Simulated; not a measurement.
Runs of the program on SrNi2As2. The structure is tetragonal, space group I4/mmm (No. 139). Conventional cell: a = 4.073 Å, b = 4.073 Å, c = 10.991 Å, α = 90.00°, β = 90.00°, γ = 90.00°. Around Sr (site symmetry 4/mmm) lie 8 As at 3.29 Å and 8 Ni at 3.42 Å. As (site symmetry 4mm) is surrounded by 4 Ni at 2.34 Å. Ni (site symmetry -4m2) is surrounded by 4 As at 2.34 Å. The cell is a database's computed one.

```csv
spin,fixed moment (μB),pressure (GPa),moment (μB),largest force (eV/Å)
"collinear, ferromagnetic start",3.0,5.2,3.00,0.99
"collinear, program default start",0.0,2.4,0.00,(a)
"collinear, ferromagnetic start",2.5,4.3,2.50,0.82
"collinear, ferromagnetic start",2.0,3.6,2.00,0.67
"collinear, ferromagnetic start",4.0,7.5,4.00,(b)
"collinear, ferromagnetic start",0.5,2.5,0.50,0.39
"collinear, ferromagnetic start",1.0,2.7,1.00,0.48
"collinear, ferromagnetic start",1.5,3.1,1.50,0.57
```

Alike in all rows: task single point; level PBE; potentials or basis built-in PAW; cell as given; k mesh 8 × 8 × 8; cutoff (eV) 420; smearing fermi-dirac 0.05 eV.

Question: Fill in the values left out.

Answer: (a) 0.33; (b) 1.25.

Caveats: the total moment is fixed, so each spin has its own Fermi level; the thresholds are loose for stress; forces of over 1 eV/Å show positions far from the minimum, so gaps and moduli don't describe the material at rest (some runs).

Timing: 8 timed runs behind this (PBE single point; inputs of 5 atoms) took 25 to 55 s of wall time each (median 44 s), on 2 threads of Arm Neoverse N1. Launch command: `dft run input.yaml --threads 2 --pin off --max-ram 5632MiB --backend cpu --events-out ev --progress --plain --runs-dir out`. The hosts were shared with other jobs. The program was a development build.
